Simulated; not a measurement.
# AlCu3: the cost of one run

Program: an electronic-structure code. Level of theory: DFT PBE, scalar-relativistic, plane waves, PAW. These are calculated values, not measurements.

1 further run of the same task is left out (set aside as unsound or not needed).

## Step 1: Starting point

It takes space group Fm-3m (No. 225, cubic). The conventional cell has a = 5.854 Å, b = 5.854 Å, c = 5.854 Å, α = 90.00°, β = 90.00°, γ = 90.00°. Al (site symmetry m-3m) has 8 Cu at 2.54 Å as nearest neighbours. Around Cu (site symmetry m-3m) lie 8 Cu at 2.54 Å. Cu (site symmetry -43m) has 4 Al at 2.54 Å and 4 Cu at 2.54 Å as nearest neighbours.

As a file:

```
CELL_PARAMETERS angstrom
0.00000 2.92719 2.92719
2.92719 0.00000 2.92719
2.92719 2.92719 0.00000
ATOMIC_POSITIONS crystal
Al 0.00000 0.00000 0.00000
Cu 0.50000 0.50000 0.50000
Cu 0.25000 0.25000 0.25000
Cu 0.75000 0.75000 0.75000
```

It goes back to an entry of the Materials Project, which need not be the stable form.

It is the result of an earlier relaxation at this level (volume 12.54 Å³/atom; gap on the mesh: none (metal)).

## Step 2: Electronic structure at the relaxed geometry

input.yaml reads:

```yaml
crystal:
  lattice:
    - [0.0, 2.9271908874, 2.9271908874]
    - [2.9271908874, 0.0, 2.9271908874]
    - [2.9271908874, 2.9271908874, 0.0]
  atoms:
    - { symbol: Al, position: [0.0, 0.0, 0.0] }
    - { symbol: Cu, position: [0.5, 0.5, 0.5] }
    - { symbol: Cu, position: [0.25, 0.25, 0.25] }
    - { symbol: Cu, position: [0.75, 0.75, 0.75] }
basis:
  ecutwfc: 420
kpoints:
  mp_grid: { grid: [12, 12, 12] }
  band_path:
    path:
      - [[0.0, 0.0, 0.0], [0.5, 0.0, 0.5], [0.625, 0.25, 0.625]]
      - [[0.375, 0.375, 0.75], [0.0, 0.0, 0.0], [0.5, 0.5, 0.5], [0.5, 0.25, 0.75], [0.5, 0.0, 0.5]]
    npoints: 14
hamiltonian:
  xc: pbe
scf:
  occupations: { method: gaussian, width: 0.1 }
  n_extra_bands: 10
output:
  forces: true
  stress: true
  eigenvalues: true
  populations: true
  dos: { projected: true, de: 0.02, nscf_kmesh: { grid: [18, 18, 18] } }
  bader: true
  write_density: true
  write_potential: true
  elf: true
  volumetric_format: npy
```

Run with:

```
$ dft run input.yaml --threads 1 --pin off --max-ram 2560MiB --backend cpu --events-out ev --progress --plain --runs-dir out
```

Q: Estimate wall time and peak memory on 1 thread of an x86-64 CPU, shared host.

About 2 min, with a peak of 0.49 GiB.
